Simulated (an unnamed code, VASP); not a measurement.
**One calculation of AlP, two programs**

File INCAR:

```
SYSTEM = AlP
PREC = Accurate
ENCUT = 520
EDIFF = 1E-7
ISMEAR = -1
SIGMA = 0.05
LREAL = .FALSE.
LASPH = .TRUE.
NELM = 60
ALGO = Normal
ISIF = 2
LWAVE = .FALSE.
LCHARG = .FALSE.
GGA = PS
NBANDS = 11
```

File KPOINTS:

```
Automatic mesh
0
G
  8 8 8
  0 0 0
```

Contents of POSCAR:

```
AlP
1.0
    0.0000000000      2.7072075025      2.7072075025
    2.7072075025      0.0000000000      2.7072075025
    2.7072075025      2.7072075025      0.0000000000
P Al
1 1
Direct
    0.7500000000      0.7500000000      0.7500000000
    0.0000000000      0.0000000000      0.0000000000
```

File input.yaml:

```yaml
crystal:
  lattice:
    - [0.0, 2.7072075025, 2.7072075025]
    - [2.7072075025, 0.0, 2.7072075025]
    - [2.7072075025, 2.7072075025, 0.0]
  atoms:
    - { symbol: P, position: [0.75, 0.75, 0.75] }
    - { symbol: Al, position: [0.0, 0.0, 0.0] }
hamiltonian:
  xc: pbesol
  pseudopotentials: { kind: paw }
kpoints:
  mp_grid: { grid: [8, 8, 8] }
scf:
  occupations: { method: fermi_dirac, width: 0.05 }
output:
  forces: true
  stress: true
  eigenvalues: true
  write_density: true
  write_potential: true
  elf: true
  volumetric_format: npy
```

Change from the starting cell: volume scaled by 0.98.

Alike in both runs: task single point; functional PBEsol; k mesh 8 × 8 × 8; occupations fermi-dirac, width 0.05 eV; no spin polarisation.

|  | VASP | unnamed code |
| --- | --- | --- |
| version | VASP 6.6.1 | unnamed code |
| potentials or method | VASP PAW PBE potentials, release 64 (P, Al) | unnamed-code PAW |
| plane-wave cutoff (eV) | 520 | 420 |
| valence electrons in the cell | 8 | 8 |

|  | VASP | unnamed code | unnamed code less VASP |
| --- | --- | --- | --- |
| gap on the k mesh at the Fermi level (eV) | 1.39 | 1.39 | +0.003 |
| least direct gap on the mesh (eV) | 3.42 | 3.41 | -0.007 |
| pressure (GPa) | 2.9 | 2.9 | -0.04 |

With one functional, cell and mesh, what is left measures potentials, basis and numerics.

Caveats: the PAW data sets were made with another functional, which shifts forces and pressure a little (VASP); the PAW data sets come from PBE, with cores solved anew for the run's functional, which leaves a small shift of forces and pressure (unnamed code). A k mesh can miss the band edges.

Cost of the runs:

|  | VASP | unnamed code |
| --- | --- | --- |
| wall time | not given | 1.1 s |
| run on | 1 core | 2 threads |
| processor | Intel Xeon Platinum 8559C (Emerald Rapids) | AMD EPYC 7R43 (Zen 3) |
| launch command | `mpirun -np 1 vasp_std > vasp.out` | `dft run input.yaml --threads 2 --pin off --max-ram 5632MiB --backend cpu --events-out ev --progress --plain --runs-dir out` |

Each run was timed once on a host shared with other jobs, which can slow it. A run may also have computed things that aren't shown. The unnamed code was a development build.
